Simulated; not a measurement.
The calculation used DFT PBE, scalar-relativistic, plane waves, PAW. All cells share a 420 eV cutoff and Γ-centred k meshes spaced at most about 0.3 Å⁻¹ (about 0.25 or finer for metals, 2π included). No spin polarisation in the final relaxations.

All energies are static (0 K, no zero-point motion).

Compare these two cells of ZrSnTe, each relaxed at this level.

A. Space group P4/nmm (No. 129), tetragonal, a = 4.104 Å, c = 8.800 Å. Around Zr lie 5 Te at 3.08–3.12 Å and 4 Sn at 3.10 Å; around Sn lie 4 Sn at 2.90 Å and 4 Zr at 3.10 Å; Te has 5 Zr at 3.08–3.12 Å.

B. Space group P4mm (No. 99), tetragonal, a = 3.571 Å, c = 6.443 Å. Zr is surrounded by 4 Te at 2.98 Å, 4 Sn at 3.14 Å and 4 Zr at 3.57 Å; Sn is surrounded by 1 Te at 3.01 Å, 4 Zr at 3.14 Å, 1 Te at 3.44 Å and 4 Sn at 3.57 Å; Te is surrounded by 4 Zr at 2.98 Å, 1 Sn at 3.01 Å, 1 Sn at 3.44 Å and 4 Te at 3.57 Å.

Question: Which form is favoured at zero pressure, and by what margin per atom?

Answer: A is lower, by 242 meV/atom. A has space group P4/nmm (No. 129), 24.7 Å³/atom and no gap on its mesh; B has space group P4mm (No. 99), 27.4 Å³/atom and no gap. Counting Te atoms around Sn and Zr (those within 1.25 times the shortest such distance or 1.15 times the sum of covalent radii, 1.27 where that leaves under three; a plus sign parts nearer from farther groups; the shortest distance is added where it exceeds 1.18 times the sum of covalent radii), A has Zr 5, Sn 4 from 3.9 Å and B has Zr 4, Sn 1+1. The denser one is the lower, and pressure would at first widen the difference. Origin: A is a Materials Project cell, relaxed; B was invented.

These runs have no spin–orbit coupling, which can matter for Te. The zero gap of P4/nmm may come from the functional, which often closes small gaps, or the cell may be a true semimetal. Cells relaxed within their symmetry can be saddle points.

Of two of the runs behind this (PBE cell relaxation; inputs of 3 to 6 atoms), the shorter took 77 s of wall time and the longer 3.4 min, on one thread of Arm Neoverse V1. Launch command: `dft run input.yaml --threads 1 --pin off --max-ram 2560MiB --backend cpu --events-out ev --progress --plain --runs-dir out`. The hosts were shared, so the times are rough. The program was a development build.
